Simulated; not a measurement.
**CsMg3: the effect of target pressure**

Crystal: CsMg3.

```
CELL_PARAMETERS angstrom
3.75260 0.00000 0.00000
0.00000 4.90076 0.00000
0.00000 0.00000 8.43452
ATOMIC_POSITIONS crystal
Cs 0.50000 0.00000 0.13759
Mg 0.50000 0.50000 0.74904
Mg 0.00000 0.50000 0.44918
Mg 0.00000 0.00000 0.66419
```

The cell comes from a database or a generator and needn't be the stable form of this composition.

Alike in all runs:

* Program: an electronic-structure code
* Task: relaxation of cell and atoms
* Functional: PBE
* Potentials or basis: built-in PAW
* Cutoff: 420 eV (not typed: the program's choice for these potentials)
* k mesh: 7 × 6 × 3
* Occupations: fermi-dirac, width 0.05 eV
* Spin: no spin polarisation

Each run relaxes the cell or the atoms first.

```tsv
target pressure	relaxed volume (Å³/atom)
0 GPa	37.40
2 GPa	32.87
5 GPa	28.90
10 GPa	24.59
20 GPa	?
30 GPa	18.52
```

Question: What does the run with target pressure 20 GPa give?

Answer: Relaxed volume 20.57 Å³/atom.

Worked out: A parabola through the other rows of the relaxed volume, of slope -0.273 Å³/atom per GPa there, gives 18.00 Å³/atom, against the run's 20.57.

Caveats: the plane-wave basis is chosen anew once the cell has moved, so the energies of steps on either side of that aren't comparable; the volume moved by over 15 % (some runs).

Run times: 6 timed runs behind this (PBE cell relaxation; inputs of 4 atoms) took 61 s to 1.8 min of wall time each (median 80 s), on 2 threads of Arm Neoverse V1. Launch command: `dft run input.yaml --threads 2 --pin off --max-ram 5632MiB --backend cpu --events-out ev --progress --plain --runs-dir out`. The hosts were shared with other jobs. The program was a development build.
